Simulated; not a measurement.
**HoSb: single point with PBE**

HoSb:

```
CELL_PARAMETERS angstrom
0.00000 3.06500 3.06500
3.06500 0.00000 3.06500
3.06500 3.06500 0.00000
ATOMIC_POSITIONS crystal
Ho 0.00000 0.00000 0.00000
Sb 0.50000 0.50000 0.50000
```

```yaml
Program: an electronic-structure code
Task: single point
Functional: PBE
Potentials_or_basis: built-in PAW
Cutoff: "420 eV (not typed: the program's choice for these potentials)"
k_mesh: 6 × 6 × 6
Occupations: fermi-dirac, width 0.05 eV
Spin: collinear spin, program default start
Fixed_moment: 0 μB
```

```
Pressure        : 3.0 GPa
Net moment      : 0.00 μB per cell
Absolute moment : 0.00 μB per cell
```

Wall time 3.5 s on 2 threads of Arm Neoverse N1, with other jobs on the host, peak memory 0.33 GiB.

Caveat: the magnetic or orbital state may not be the lowest; the total moment is fixed, so each spin has its own Fermi level; the thresholds are loose for stress. The state reached can hang on the start; a lower one may exist.
